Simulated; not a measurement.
# HfTe2 (P-3m1): settings compared

One crystal, HfTe2, is run at these levels: PBE+D3(BJ), PBEsol+D4, rPW86-PBE; tasks: relaxation of cell and atoms.

Program: an electronic-structure code. These are calculated values, not measurements. Logs are shortened: lines on timing, memory, paths and dates and some standing lists are left out, and cuts for length are marked.

## (1) The structure

The structure is trigonal, space group P-3m1 (No. 164). The conventional cell has a = 3.992 Å, b = 3.992 Å, c = 7.032 Å, α = 90.00°, β = 90.00°, γ = 120.00°. Around Hf (site symmetry -3m) lie 6 Te at 2.89 Å. Te (site symmetry 3m) is surrounded by 3 Hf at 2.89 Å.

The cell is a database's computed one.

## (2) Relaxation of cell and atoms, PBE+D3(BJ)

Contents of input.yaml:

```yaml
crystal:
  lattice:
    - [3.9924001523, 0.0, 0.0]
    - [-1.9962000762, 3.457519954, 0.0]
    - [0.0, 0.0, 7.03236271]
  atoms:
    - { symbol: Hf, position: [0.0, 0.0, 0.0] }
    - { symbol: Te, position: [0.6666666667, 0.3333333333, 0.75269935] }
    - { symbol: Te, position: [0.3333333333, 0.6666666667, 0.24730065] }
hamiltonian:
  xc: pbe
  pseudopotentials: { kind: paw }
  dispersion: d3bj
kpoints:
  mp_grid: { grid: [8, 8, 4] }
scf:
  occupations: { method: fermi_dirac, width: 0.05 }
output:
  forces: true
  stress: true
relax:
  f_tol: 0.01
  max_steps: 40
  cell: { stress_tol: 0.05 }
```

Potentials or basis: built-in PAW.

Command:

```sh
$ dft run input.yaml --threads 2 --pin off --max-ram 5120MiB --backend cpu --events-out ev --progress --plain --runs-dir out
```

Standard output:

```text
Warning: RAYON_NUM_THREADS=2 ignored (pool sized by the plan → 2); use --threads N
Engine: dft, aarch64-unknown-linux-gnu
Pseudopotentials: kind: paw
Pseudopotential: Hf, paw, valence charge 26, recommended cutoff 420 eV (normal), Hf.paw
Pseudopotential: Te, paw, valence charge 16, recommended cutoff 420 eV (normal), Te.paw
Functional definition: PBE
  parameter kappa = 0.804
  parameter beta = 0.06672455060314922
  exchange = pbe_x(kappa = kappa, mu = beta*pi^2/3)
  correlation = pbe_c(beta = beta)
Crystal: 3 atoms, lattice volume = 97.073 Å³
Basis set: ecut = 420 eV, 1943 PW (Γ), exchange–correlation on 54×54×96 points (8 copies of the dense FFT grid, shifted against one another)
Bands: 35, of which v1, the nominal top of the filled ones, is band 29 counted from 1 (28 counted from 0)
Symmetry: 12 space group operations
Space group: P-3m1 (ITA 164), of the structure as read, at distance tolerance 4.6e-5 Å
k-points: 35 of 256
Non-local potential: Hf, projectors of the file, l = 0: 3, l = 1: 2, l = 2: 2, l = 3: 3
Non-local potential: Te, projectors of the file, l = 0: 2, l = 1: 2, l = 2: 2, l = 3: 2
PAW form: soft (Blöchl's): semilocal exchange-correlation on the pseudo side does not see the compensation charge
PAW one-centre angular grid: Hf, 590 points (default); XC on 64 Gauss nodes
PAW one-centre angular grid: Te, 590 points (default); XC on 64 Gauss nodes
Initial density: superposition of atomic densities (neutral atoms: chi_scale 0, normalization atom), corrected by the library's trained network
Initial wavefunctions: pseudopotential atomic-orbital guess
Functional: x = pbe(κ = 0.804, μ = 0.2195149727645171), c = pbe(β = 0.06672455060314922)
SCF iter   1: F=—  HF=-29684.956345 eV  |F-HF|=—  |Δ(HF+E_count)|=         —  Δρ=1.20e-3  dr2=1.18e-3  ethr=1.77e-3  ⟨swp⟩=6.3  Hψ=4797  notcnv=0
preconditioner: auto → LDOS  [insulator: Δε(μ)=0.123 eV  Ē_g=11.450 eV  σ=0.050 eV  W_gap=0.53  n_scr=22 (ndim 8)  ℏωp=20.6 eV  f_vac=0.110  D(μ)=0.74/eV (n_scr^D=2)  ε∞_Penn≈4.3  β→1.0]
SCF iter   2: F=—  HF=-29684.957166 eV  |F-HF|=—  |Δ(HF+E_count)|=   8.21e-4  Δρ=4.91e-4  dr2=5.87e-4  ethr=2.04e-6  ⟨swp⟩=2.9  Hψ=2713  notcnv=0  defer=16
SCF iter   3: F=—  HF=-29684.957029 eV  |F-HF|=—  |Δ(HF+E_count)|=   1.37e-4  Δρ=2.45e-4  dr2=1.50e-4  ethr=1.01e-6  ⟨swp⟩=2.0  Hψ=2178  notcnv=0  defer=16
SCF iter   4: F=—  HF=-29684.957004 eV  |F-HF|=—  |Δ(HF+E_count)|=   2.50e-5  Δρ=7.05e-5  dr2=7.84e-6  ethr=2.58e-7  ⟨swp⟩=2.0  Hψ=1889  notcnv=0  defer=16
SCF iter   5: F=—  HF=-29684.956987 eV  |F-HF|=—  |Δ(HF+E_count)|=   1.72e-5  Δρ=1.27e-5  dr2=7.08e-7  ethr=1.35e-8  ⟨swp⟩=2.0  Hψ=2174  notcnv=0  defer=16
SCF iter   6: F=-29684.956987 eV  HF=-29684.956987 eV  |F-HF|=1.10e-9  |Δ(HF+E_count)|=   2.96e-8  Δρ=4.18e-6  dr2=2.38e-8  ethr=1.72e-10  ⟨swp⟩=3.2  Hψ=4558  notcnv=0
SCF 1 converged in 6 iterations: F = -29684.956987 eV  dr2 = 2.38e-8
relax step   1: F+E_penalty+E_count = -29684.95698677 eV  Δ(F+E_penalty+E_count) = +0.000e0 eV  max|allowed force component| = 2.293e-1 eV/Å  Δτ_max = 0.0000 Å  P = -1.374 GPa  Ω = 97.073 Å³  (6 SCF iters, dr2 threshold 1.00e-7 eV, accepted)
Crystal: 3 atoms, lattice volume = 86.850 Å³
Basis set: ecut = 420 eV, 1703 PW (Γ), exchange–correlation on 54×54×96 points (8 copies of the dense FFT grid, shifted against one another)
Initial density: handed on by an earlier stage of this run
Initial wavefunctions: those handed on with the density
iter 1 solved again at ethr=2.81e-3 eV; its pass at ethr=3.10e-3 eV (dr2=1.63e0 eV) is discarded
SCF iter   1: F=—  HF=-29685.259938 eV  |F-HF|=—  |Δ(HF+E_count)|=         —  Δρ=1.97e-2  dr2=1.64e0  ethr=2.81e-3  ⟨swp⟩=1.0  Hψ=6049  notcnv=0
preconditioner: auto → LDOS  [metal: Δε(μ)=0.074 eV  Ē_g=11.576 eV  σ=0.050 eV  W_gap=0.33  n_scr=22 (ndim 8)  ℏωp=21.8 eV  f_vac=0.021  D(μ)=1.15/eV (n_scr^D=2)  β→1.0]
SCF iter   2: F=—  HF=-29685.472294 eV  |F-HF|=—  |Δ(HF+E_count)|=   2.12e-1  Δρ=2.43e-2  dr2=2.72e0  ethr=2.81e-3  ⟨swp⟩=4.0  Hψ=3033  notcnv=0  defer=7
SCF iter   3: F=—  HF=-29685.051137 eV  |F-HF|=—  |Δ(HF+E_count)|=   4.21e-1  Δρ=7.71e-3  dr2=2.69e-1  ethr=2.81e-3  ⟨swp⟩=2.9  Hψ=1707  notcnv=0  defer=33
SCF iter   4: F=—  HF=-29685.011131 eV  |F-HF|=—  |Δ(HF+E_count)|=   4.00e-2  Δρ=7.50e-4  dr2=7.38e-4  ethr=4.64e-4  ⟨swp⟩=3.0  Hψ=1665  notcnv=0  defer=35
SCF iter   5: F=—  HF=-29685.011143 eV  |F-HF|=—  |Δ(HF+E_count)|=   1.14e-5  Δρ=2.04e-4  dr2=4.84e-5  ethr=1.27e-6  ⟨swp⟩=2.2  Hψ=2187  notcnv=0  defer=35
SCF iter   6: F=—  HF=-29685.011114 eV  |F-HF|=—  |Δ(HF+E_count)|=   2.88e-5  Δρ=7.97e-5  dr2=5.45e-6  ethr=8.34e-8  ⟨swp⟩=2.0  Hψ=2235  notcnv=0  defer=35
SCF iter   7: F=—  HF=-29685.011112 eV  |F-HF|=—  |Δ(HF+E_count)|=   2.19e-6  Δρ=2.34e-5  dr2=6.83e-7  ethr=9.40e-9  ⟨swp⟩=2.0  Hψ=2205  notcnv=0  defer=35
SCF iter   8: F=-29685.011112 eV  HF=-29685.011112 eV  |F-HF|=2.32e-8  |Δ(HF+E_count)|=   4.42e-8  Δρ=7.86e-6  dr2=4.34e-8  ethr=5.17e-10  ⟨swp⟩=4.9  Hψ=4073  notcnv=0
[... 36 lines left out ...]
SCF 5 converged in 5 iterations: F = -29685.054185 eV  dr2 = 2.89e-7
relax step   5: F+E_penalty+E_count = -29685.05418524 eV  Δ(F+E_penalty+E_count) = -8.859e-4 eV  max|allowed force component| = 1.627e-3 eV/Å  Δτ_max = 0.0148 Å  P = -0.054 GPa  Ω = 86.154 Å³  energy of the carried Pulay correction = +1.985e-3 eV  (5 SCF iters, dr2 threshold 3.00e-7 eV, accepted)
Crystal: 3 atoms, lattice volume = 85.965 Å³
iter 1 solved again at ethr=7.04e-7 eV; its pass at ethr=3.10e-3 eV (dr2=4.08e-4 eV) is discarded
SCF iter   1: F=—  HF=-29685.054369 eV  |F-HF|=—  |Δ(HF+E_count)|=         —  Δρ=3.40e-4  dr2=4.24e-4  ethr=7.04e-7  ⟨swp⟩=2.0  Hψ=5571  notcnv=0
preconditioner: auto → LDOS  [metal: Δε(μ)=0.012 eV  Ē_g=11.560 eV  σ=0.050 eV  W_gap=0.06  n_scr=22 (ndim 8)  ℏωp=21.9 eV  f_vac=0.026  D(μ)=1.07/eV (n_scr^D=2)  β→1.0]
SCF iter   2: F=—  HF=-29685.054404 eV  |F-HF|=—  |Δ(HF+E_count)|=   3.51e-5  Δρ=3.87e-4  dr2=5.98e-4  ethr=7.04e-7  ⟨swp⟩=2.0  Hψ=2213  notcnv=0
SCF iter   3: F=—  HF=-29685.054304 eV  |F-HF|=—  |Δ(HF+E_count)|=   1.00e-4  Δρ=8.29e-5  dr2=2.39e-5  ethr=7.04e-7  ⟨swp⟩=2.1  Hψ=1448  notcnv=0
SCF iter   4: F=—  HF=-29685.054290 eV  |F-HF|=—  |Δ(HF+E_count)|=   1.41e-5  Δρ=1.75e-5  dr2=1.52e-7  ethr=4.13e-8  ⟨swp⟩=2.0  Hψ=1967  notcnv=0
SCF iter   5: F=-29685.054289 eV  HF=-29685.054289 eV  |F-HF|=8.66e-9  |Δ(HF+E_count)|=   4.96e-7  Δρ=5.98e-6  dr2=1.80e-8  ethr=5.06e-11  ⟨swp⟩=6.0  Hψ=6022  notcnv=0
SCF 6 converged in 5 iterations: F = -29685.054289 eV  dr2 = 1.80e-8
relax step   6: F+E_penalty+E_count = -29685.05428934 eV  Δ(F+E_penalty+E_count) = -1.041e-4 eV  max|allowed force component| = 5.613e-4 eV/Å  Δτ_max = 0.0031 Å  P = +0.001 GPa  Ω = 85.965 Å³  energy of the carried Pulay correction = +2.022e-3 eV  (5 SCF iters, dr2 threshold 2.94e-8 eV, accepted)
Basis set: ecut = 420 eV, 1689 PW (Γ), exchange–correlation on 54×54×90 points (8 copies of the dense FFT grid, shifted against one another)
Initial wavefunctions: pseudopotential atomic-orbital guess (no wavefunctions were taken with the density)
iter 1 solved again at ethr=2.92e-7 eV; its pass at ethr=3.10e-3 eV (dr2=1.69e-4 eV) is discarded
SCF iter   1: F=—  HF=-29685.052498 eV  |F-HF|=—  |Δ(HF+E_count)|=         —  Δρ=1.05e-4  dr2=1.27e-6  ethr=2.92e-7  ⟨swp⟩=3.5  Hψ=7625  notcnv=0
preconditioner: auto → LDOS  [metal: Δε(μ)=0.013 eV  Ē_g=11.558 eV  σ=0.050 eV  W_gap=0.06  n_scr=22 (ndim 8)  ℏωp=21.9 eV  f_vac=0.025  D(μ)=1.08/eV (n_scr^D=2)  β→1.0]
SCF iter   2: F=—  HF=-29685.052518 eV  |F-HF|=—  |Δ(HF+E_count)|=   2.01e-5  Δρ=8.44e-5  dr2=4.83e-6  ethr=2.18e-9  ⟨swp⟩=3.0  Hψ=2727  notcnv=0
SCF iter   3: F=—  HF=-29685.052509 eV  |F-HF|=—  |Δ(HF+E_count)|=   9.14e-6  Δρ=2.99e-5  dr2=1.19e-6  ethr=2.18e-9  ⟨swp⟩=3.0  Hψ=2583  notcnv=0
SCF iter   4: F=—  HF=-29685.052509 eV  |F-HF|=—  |Δ(HF+E_count)|=   6.20e-7  Δρ=4.47e-6  dr2=2.82e-8  ethr=2.05e-9  ⟨swp⟩=2.0  Hψ=2237  notcnv=0
SCF iter   5: F=—  HF=-29685.052508 eV  |F-HF|=—  |Δ(HF+E_count)|=   1.44e-8  Δρ=1.03e-6  dr2=4.37e-10  ethr=4.86e-11  ⟨swp⟩=2.0  Hψ=2237  notcnv=0
SCF iter   6: F=—  HF=-29685.052508 eV  |F-HF|=—  |Δ(HF+E_count)|=  4.66e-10  Δρ=3.64e-7  dr2=2.20e-10  ethr=1.00e-12  ⟨swp⟩=2.0  Hψ=2211  notcnv=0
SCF iter   7: F=-29685.052508 eV  HF=-29685.052508 eV  |F-HF|=2.18e-11  |Δ(HF+E_count)|=  5.82e-11  Δρ=4.62e-8  dr2=1.09e-12  ethr=1.00e-12  ⟨swp⟩=4.9  Hψ=6207  notcnv=0
SCF 7 converged in 7 iterations: F = -29685.052508 eV  dr2 = 1.09e-12
relax step   7: F+E_penalty+E_count = -29685.05250849 eV  Δ(F+E_penalty+E_count) = +1.781e-3 eV  max|allowed force component| = 1.069e-3 eV/Å  Δτ_max = 0.0000 Å  P = -0.006 GPa  Ω = 85.965 Å³  stress off target by 1.53e-2 GPa  SCF on the basis re-selected at this cell (its energy is not comparable with the rows above)  (7 SCF iters)
basis re-selected at this cell: Δ(F+E_penalty+E_count) = +1.781e-3 eV, ΔP = -0.007 GPa vs the last step (what re-selecting the basis moved, of the pressure what is left beyond the Pulay correction that the steps carried, after the strain that the cell walked since its last selection, with what the two solves' SCF thresholds leave and, on support functions, any second-order correction that the steps lacked; it is no measure of the basis error at this ecutwfc). The dense FFT grid was sized anew with the basis: this SCF ran on 27×27×45 points, the steps before it on 27×27×48, so part of this shift can come from that change (see relax.cell in the input reference). This SCF's stress stands 1.53e-2 GPa from its target on what of the cell is left free (relax.cell.stress_tol is 5.00e-2 GPa) and its largest allowed force component is 1.07e-3 eV/Å (relax.f_tol is 1.00e-2 eV/Å): within both
SCF converged after 7 iterations
Free energy (F): -29685.052508 eV
Harris-Foulkes:  -29685.052508 eV  (|F-HF|=2.18e-11)
Internal energy: -29685.044004 eV  (E = F + TS)
E sigma→0 (E₀):  -29685.048256 eV
Entropy (-TS):   -0.008505 eV (-2.835 meV/atom)
Fermi energy:    12.117605 eV
--- Per-component energies (eV) ---
  E_band       = -594.403239
  E_kinetic    = 783.597464
  E_local      = -9425.879576  (includes V_loc(G=0)·N_el)
  E_nonlocal   = -1864.449058
  E_hartree    = 4861.107224
  E_xc         = -548.633334
  E_vxc        = -474.639489  (∫ρ·V_xc dr)
  E_paw        = -16251.773585  (= ΣΔE_a)
  E_vpaw       = 664.753422  (= ΣTr[D̂ρ^β])
  E_aug_tail   = -0.000400  (compensation charges beyond the density's cutoff)
  E_ewald      = -7237.641346
  E_disp       = -1.371392  (pairwise vdW)
  E_smearing   = -0.008505  (= −TS)
  E_closure    = 0.000000  (closes the sum)
  Σ components = -29685.052508   (vs F -29685.052508, Δ=0.00e0)
--- Forces (eV/Å), atoms counted from 1 ---
  atom   1  Hf     0.00000000     0.00000000     0.00000000
  atom   2  Te     0.00000000     0.00000000    -0.00106919
  atom   3  Te    -0.00000000    -0.00000000     0.00106919
  max |Σ_I F_I| component: 2.31e-18 eV/Å
--- Stress (GPa, compression-positive) ---
       -0.001831      -0.000000       0.000000
       -0.000000      -0.001831       0.000000
        0.000000       0.000000      -0.015330
  P = ⅓ Tr σ = -0.0063 GPa (-0.063 kbar)
--- Relaxed structure (6 steps of the walk, 6 accepted, 1 SCFs on fresh bases) ---
  F+E_penalty+E_count = -29685.05250849 eV   max|allowed force component| = 1.069e-3 eV/Å   (the final SCF, on the basis selected at the relaxed cell)
  cell:  # Å, volume = 85.9650 Å³
    - [3.8932288795290364, 2.8150422407284756e-11, 6.913350420079062e-18]
    - [-1.9466144397888971, 3.371635112405296, -1.3826700840158118e-17]
    - [1.2177433584075773e-17, -2.1091933673062603e-17, 6.54893926886732]
  atoms:
    - { symbol: Hf, position: [-7.992300169935907e-35, 8.993655657828822e-36, 0.0] }
    - { symbol: Te, position: [0.6666666666666666, 0.33333333333333337, 0.7272023802594492] }
    - { symbol: Te, position: [0.33333333333333326, 0.6666666666666666, 0.2727976197405509] }
```

Run time: 20 s. Hardware: 2 threads of Arm Neoverse V1, shared host; peak memory 0.44 GiB.

Results:

```yaml
Free_energy: -29685.0525 eV
Relaxed_volume: 28.65 Å³/atom
Relaxed_cell: a = 3.893 Å, b = 3.893 Å, c = 6.549 Å, α = 90.00°, β = 90.00°, γ = 120.00°
Space_group_after_relaxing_to_0.05_Å: P-3m1 (No. 164)
Energy_gained_by_relaxing: 31.8 meV/atom
Ionic_steps: 7
Pressure_after_relaxing: 0.0 GPa
```

The path:
| step | energy change (eV) | largest force (eV/Å) | volume (Å³) |
| --- | --- | --- | --- |
| 1 | 0.0000 | 0.2293 | 97.07 |
| 2 | -0.0541 | 0.4598 | 86.85 |
| 3 | -0.0890 | 0.1154 | 87.21 |
| 4 | -0.0963 | 0.0001 | 85.28 |
| 5 | -0.0972 | 0.0016 | 86.15 |
| 6 | -0.0973 | 0.0006 | 85.96 |
| 7 | -0.0955 | 0.0011 | 85.96 |

Final structure:
```
Hf Te
1.0
     3.89323    0.00000    0.00000
    -1.94661    3.37164    0.00000
     0.00000    0.00000    6.54894
Hf Te
1 2
Direct
  0.00000 0.00000 0.00000
  0.66667 0.33333 0.72720
  0.33333 0.66667 0.27280
```

Caveat: the plane-wave basis is chosen anew once the cell has moved, so the energies of steps on either side of that aren't comparable.

## (3) Relaxation of cell and atoms, PBEsol+D4

Edit input.yaml of step 2 so:

```diff
@@ -10,5 +10,5 @@
 hamiltonian:
-  xc: pbe
+  xc: pbesol
   pseudopotentials: { kind: paw }
-  dispersion: d3bj
+  dispersion: d4
 kpoints:
```

Potentials or basis: built-in PAW.

Command:

```sh
$ dft run input.yaml --threads 2 --pin off --max-ram 5120MiB --backend cpu --events-out ev --progress --plain --runs-dir out
```

Run time: 19 s. Hardware: 2 threads of Arm Neoverse V1, shared host; peak memory 0.44 GiB.

It converged, with:

* Free energy: -29404.1999 eV
* Relaxed volume: 27.51 Å³/atom
* Relaxed cell: a = 3.838 Å, b = 3.838 Å, c = 6.471 Å, α = 90.00°, β = 90.00°, γ = 120.00°
* Space group after relaxing (to 0.05 Å): P-3m1 (No. 164)
* Energy gained by relaxing: 54.6 meV/atom
* Ionic steps: 7
* Pressure after relaxing: 0.0 GPa

Step by step:
| step | energy change (eV) | largest force (eV/Å) | volume (Å³) |
| --- | --- | --- | --- |
| 1 | 0.0000 | 0.0047 | 97.07 |
| 2 | -0.1337 | 0.0138 | 85.02 |
| 3 | -0.1590 | 0.1469 | 80.74 |
| 4 | -0.1637 | 0.1595 | 82.56 |
| 5 | -0.1660 | 0.0096 | 82.72 |
| 6 | -0.1661 | 0.0003 | 82.54 |
| 7 | -0.1638 | 0.0003 | 82.54 |

Final structure:
```
Hf Te
1.0
     3.83783    0.00000    0.00000
    -1.91891    3.32365    0.00000
     0.00000    0.00000    6.47125
Hf Te
1 2
Direct
  0.00000 0.00000 0.00000
  0.66667 0.33333 0.72365
  0.33333 0.66667 0.27635
```

Caveat: the plane-wave basis is chosen anew once the cell has moved, so the energies of steps on either side of that aren't comparable; the PAW data sets come from PBE, with cores solved anew for the run's functional, which leaves a small shift of forces and pressure. Spin-orbit coupling is left out, which matters for the levels of Hf, Te.

## (4) Relaxation of cell and atoms, rPW86-PBE

Edit input.yaml of step 3 so:

```diff
@@ -10,5 +10,4 @@
 hamiltonian:
-  xc: pbesol
+  xc: { exchange: rpw86, correlation: pbe }
   pseudopotentials: { kind: paw }
-  dispersion: d4
 kpoints:
@@ -20,2 +19,6 @@
   stress: true
+  write_density: true
+  write_potential: true
+  elf: true
+  volumetric_format: npy
 relax:
```

Command:

```sh
$ dft run input.yaml --threads 2 --pin off --max-ram 5120MiB --backend cpu --events-out ev --progress --plain --runs-dir out
```

Wall time 28 s (2 threads of Arm Neoverse V1, shared host); peak memory 0.46 GiB.

Results (log left out):

```
Free energy                            : -29858.1222 eV
Relaxed volume                         : 35.08 Å³/atom
Relaxed cell                           : a = 4.081 Å, b = 4.081 Å, c = 7.299 Å, α = 90.00°, β = 90.00°, γ = 120.00°
Space group after relaxing (to 0.05 Å) : P-3m1 (No. 164)
Energy gained by relaxing              : 21.3 meV/atom
Ionic steps                            : 7
Pressure after relaxing                : 0.0 GPa
Band gap on the k mesh                 : none (metal or under the smearing width)
```

Step by step:
| step | energy change (eV) | largest force (eV/Å) | volume (Å³) |
| --- | --- | --- | --- |
| 1 | 0.0000 | 0.5243 | 97.07 |
| 2 | -0.0558 | 0.0089 | 100.85 |
| 3 | -0.0597 | 0.0745 | 104.97 |
| 4 | -0.0616 | 0.0028 | 104.56 |
| 5 | -0.0619 | 0.0027 | 104.82 |
| 6 | -0.0620 | 0.0020 | 105.25 |
| 7 | -0.0639 | 0.0020 | 105.25 |

Final structure:
```
Hf Te
1.0
     4.08051    0.00000    0.00000
    -2.04026    3.53383    0.00000
     0.00000    0.00000    7.29928
Hf Te
1 2
Direct
  0.00000 0.00000 0.00000
  0.66667 0.33333 0.75837
  0.33333 0.66667 0.24163
```

Levels at points of the mesh, in eV from the Fermi level:
| k point | band 27 | band 28 | band 29 | band 30 | band 31 | band 32 |
| --- | --- | --- | --- | --- | --- | --- |
| (0.00, 0.00, 0.00) | -0.44 | 0.11 | 0.11 | 0.77 | 0.77 | 0.81 |
| (0.00, 0.00, -0.50) | -2.04 | 0.02 | 0.02 | 0.76 | 0.76 | 1.14 |
| (0.00, -0.50, 0.00) | -2.20 | -2.18 | -1.30 | 0.11 | 2.02 | 2.03 |
| (0.00, -0.50, -0.50) | -2.29 | -1.42 | -1.13 | -0.02 | 2.02 | 2.03 |

Caveat: the plane-wave basis is chosen anew once the cell has moved, so the energies of steps on either side of that aren't comparable; the PAW data sets come from PBE, with cores solved anew for the run's functional, which leaves a small shift of forces and pressure.

## (5) Overview

| level | pressure (GPa) | relaxed volume (Å³/atom) |
| --- | --- | --- |
| PBE+D3(BJ) | 0.0 | 28.65 |
| PBEsol+D4 | 0.0 | 27.51 |
| rPW86-PBE | 0.0 | 35.08 |

Alike in all rows: task relaxation of cell and atoms; potentials or basis built-in PAW; no spin polarisation; cell relaxed; k mesh 8 × 8 × 4; cutoff (eV) 420; smearing fermi-dirac 0.05 eV.

Caveats: the plane-wave basis is chosen anew once the cell has moved, so the energies of steps on either side of that aren't comparable; the PAW data sets come from PBE, with cores solved anew for the run's functional, which leaves a small shift of forces and pressure (some runs).

Total energies depend on the potentials used, so only differences within one code and one set of settings carry meaning.
